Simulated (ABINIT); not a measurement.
A run of ABINIT 10.8.3 (patched build) is set up as follows.

File run.abi:

```
# Pseudopotentials
pp_dirpath "./"
pseudos "Cr.hgh, B.hgh"

# Structure
acell 3.00223959 3.0022395847 3.19702337 Angstrom
rprim
     1.0000000000     0.0000000000     0.0000000000
    -0.4999999992     0.8660254042     0.0000000000
     0.0000000000     0.0000000000     1.0000000000
ntypat 2
znucl 24 5
natom 3
typat 1 2 2
xcart
     0.0000000000     0.0000000000     0.0000000000
     1.5011198117     0.8666719080     1.5985116850
    -0.0000000117     1.7333438420     1.5985116850 Angstrom
chkprim 0
chksymtnons 0
tolsym 1.0e-6

# Plane-wave basis
ecut 62.0

# k points
kptopt 1
ngkpt 8 8 7
nshiftk 1
shiftk 0.0 0.0 0.0

# Exchange and correlation
ixc 7

# Bands and occupations
nband 11
occopt 3
tsmear 0.00183747

# Spin
nsppol 2
spinat
     0.0000000000     0.0000000000     3.0000000000
     0.0000000000     0.0000000000     0.0000000000
     0.0000000000     0.0000000000     0.0000000000

# SCF cycle
nstep 100
tolvrs 1.0e-10

# Output
iomode 3
prtwf 0
prtden 0
prteig 0
prtebands 0
```

Potentials or basis: HGH LDA.

The run is started by

```bash
$ mpirun --bind-to none -np 4 abinit run.abi > log 2>&1
```

Problem. Predict the pressure.

Solution. -0.1 GPa.

Problem. Predict the band gap on the k mesh.

Solution. None (metal or under the smearing width).

Caveat: HGH potentials are hard and often keep d shells in the core, so these values are rough; a cell with one magnetic atom can't hold antiferromagnetic order, which such compounds often take.

Time and hardware: the LDA single point behind this (3 atoms in its input) took 37 s of wall time on 4 MPI ranks of Arm Neoverse V1. The host was shared with other jobs.
